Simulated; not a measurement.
# TiO2: the effect of functional

The system is TiO2.

```xyz
3
Lattice="1.4973 0.8645 6.9815 -1.4973 0.8645 6.9815 0.0000 -1.7290 6.9815" Properties=species:S:1:pos:R:3 pbc="T T T"
Ti    0.0000    0.0000    0.0000
O     0.0000    0.0000    7.9492
O     0.0000    0.0000   12.9955
```

Measurements of this composition are mostly on another form, of space group No. 141.

Alike in all runs:

```yaml
Program: an electronic-structure code
Task: band structure
Potentials_or_basis: all-electron LAPW, scalar-relativistic
Basis_error_allowed: 0.002 eV/atom
k_mesh: 10 × 10 × 10
Occupations: fermi-dirac, width 0.05 eV
Spin: no spin polarisation
```

```tsv
functional	cutoff	gap on the mesh (eV)	pressure (GPa)	largest force (eV/Å)
LDA	364 eV (chosen from the basis error)	2.62	-7.5	0.82
PBEsol	365 eV (chosen from the basis error)	?	?	?
r2SCAN	364 eV (chosen from the basis error)	3.06	-3.4	0.45
```

What does the run with functional PBEsol give?

gap on the mesh 2.67 eV; pressure -4.3 GPa; largest force 0.44 eV/Å.

A k mesh can miss the band edges.

Runs at the PBE level aren't shown here.

Wall times with 3 atoms in the input: LDA band structure, 84 s; r2SCAN band structure, 85 s; PBEsol band structure, 96 s. They ran on 2 threads of Intel Xeon at 2.5 GHz (Skylake/Cascade Lake). This isn't a like-for-like benchmark. The hosts were shared with other jobs. The program was a development build.
